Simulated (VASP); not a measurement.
Crystal: HoSe.

```
Ho Se
1.0
     0.00000    2.84000    2.84000
     2.84000    0.00000    2.84000
     2.84000    2.84000    0.00000
Ho Se
1 1
Direct
  0.00000 0.00000 0.00000
  0.50000 0.50000 0.50000
```

```yaml
Program: VASP 6.6.1
Task: relaxation of cell and atoms
Functional: PBE
Dispersion: D3
Potentials_or_basis: VASP PAW PBE potentials, release 64 (Ho, Se)
Cutoff: 600 eV
k_mesh: 6 × 6 × 6
Occupations: fermi-dirac, width 0.05 eV
Spin: collinear spin, ferromagnetic start
Starting_moments: "[4.0, 0.0] μB"
```

At the start: pressure 3.9 GPa; volume 22.91 Å³/atom.

Task: Where does the relaxation end?

Result: Over 9 steps the energy falls by 15.1 meV/atom and the volume is 24.22 Å³/atom (+5.7 %); space group Fm-3m (No. 225, to 0.05 Å); moment 3.34 μB per cell.

The path:
| step | energy change (eV) | largest force (eV/Å) | pressure (GPa) | volume (Å³) |
| --- | --- | --- | --- | --- |
| 1 | 0.0000 | 0.0000 | 3.89 | 45.81 |
| 2 | -0.0251 | 0.0000 | -1.37 | 49.60 |
| 3 | -0.0302 | 0.0000 | 0.15 | 48.43 |
| 4 | -0.0301 | 0.0000 | -0.15 | 48.54 |
| 5 | -0.0302 | 0.0000 | -0.06 | 48.49 |
| 6 | -0.0302 | 0.0000 | 0.10 | 48.43 |
| 7 | -0.0302 | 0.0000 | -0.03 | 48.47 |
| 8 | -0.0302 | 0.0000 | -0.12 | 48.46 |
| 9 | -0.0302 | 0.0000 | 0.02 | 48.45 |

Final structure:
```xyz
2
Lattice="0.0000 2.8934 2.8934 2.8934 0.0000 2.8934 2.8934 2.8934 0.0000" Properties=species:S:1:pos:R:3 pbc="T T T"
Ho    0.0000    0.0000    0.0000
Se    2.8934    2.8934    2.8934
```

Caveat: the magnetic or orbital state may not be the lowest; without U or exact exchange the f levels are misplaced, which can close gaps and shift moments and volumes; pairwise dispersion overbinds metals, which lowers pressure and volume.

The PBE+D3 cell relaxation behind this (2 atoms in its input) needed 4.6 min of wall time on one MPI rank of Intel Xeon 6975P-C (Granite Rapids). Launch command: `mpirun -np 1 vasp_std > vasp.out`. The host was shared with other jobs, which can slow a run.
